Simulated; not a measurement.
GaPt3: a bulk modulus from differences

It was relaxed at this level from a Materials Project cell.

Level of theory: DFT PBE, scalar-relativistic, plane waves, PAW. Plane waves to 420 eV, a 12×12×12 mesh through Γ for the 4-atom cell and 0.10 eV Gaussian smearing; no spin polarisation.

Space group Pm-3m (No. 221). a = 3.942 Å, b = 3.942 Å, c = 3.942 Å, α = 90.00°, β = 90.00°, γ = 90.00°
```csv
atom,site,symmetry,x,y,z
Ga,1a,m-3m,0.0000,0.0000,0.0000
Pt,3c,4/mm.m,0.0000,0.5000,0.5000
```

The cell was set to several volumes, with shape and atoms relaxed at each where symmetry leaves them free. Pressure is positive in compression, and energies count from the lowest row. No row has a gap on its mesh.

| row | V (Å³/atom) | P (GPa) | ΔE (meV/atom) |
| --- | --- | --- | --- |
| 1 | 13.479 | 38.61 | 193.2 |
| 2 | 13.939 | 26.06 | 101.1 |
| 3 | 14.399 | ? | ? |
| 4 | 14.858 | 7.09 | 9.7 |
| 5 | 15.318 | 0.00 | 0.0 |
| 6 | 15.777 | -5.86 | 8.8 |
| 7 | 16.237 | -10.68 | 32.9 |
| 8 | 16.849 | -15.77 | 84.1 |

Problem. Find B = −V·ΔP/ΔV from rows 4 and 6 and from rows 1 and 2, and from the two its slope B′ and its value B0 at zero pressure.

Solution. Rows 4 and 6 give −(14.858 + 15.777)/2 × (-5.86 − (7.09))/(15.777 − 14.858) = 215.8 GPa at a mean pressure of 0.61 GPa. Rows 1 and 2 give −(13.479 + 13.939)/2 × (26.06 − (38.61))/(13.939 − 13.479) = 374.0 GPa at a mean pressure of 32.34 GPa. So B′ = (374.0 − 215.8)/(32.34 − (0.61)) = 4.99 and B0 = 215.8 − 4.99 × (0.61) = 212.8 GPa. A third-order Birch–Murnaghan fit to all the energies gives B0 = 214.6 GPa and B′ = 5.4.

Problem. Estimate the pressure and energy of row 3.

Solution. From row 5, V0 = 15.318 × (1 + (0.00)/212.8) = 15.318 Å³/atom. Murnaghan's form P = (B0/B′)·[(V0/V)^B′ − 1] gives (212.8/4.99) × [(15.318/14.399)^4.99 − 1] = 15.42 GPa; the computed pressure is 15.68 GPa, so the estimate is off by -0.26 GPa. The work of compression from row 4, with the mean of the two pressures, gives ΔE = 9.7 + (15.42 + 7.09)/2 × (14.858 − 14.399)/160.2 × 1000 = 41.9 meV/atom (1 eV/Å³ = 160.2 GPa); the computed value is 41.9 meV/atom.

These runs have no spin–orbit coupling, which can matter for Pt. All volumes keep the k mesh of the relaxed cell. Symmetry constrained the relaxation, so the result can be a saddle point.

Wall times with 4 atoms in the input, where recorded: PBE single point (7 runs), 14 to 22 s each; PBE cell relaxation, 1.7 min. They ran on one thread of Intel Xeon at 2.5 GHz (Skylake/Cascade Lake). Launch command: `dft run input.yaml --threads 1 --pin off --max-ram 2560MiB --backend cpu --events-out ev --progress --plain --runs-dir out`. Each time covers all that its run computed. The hosts were shared, and the program was a development build.
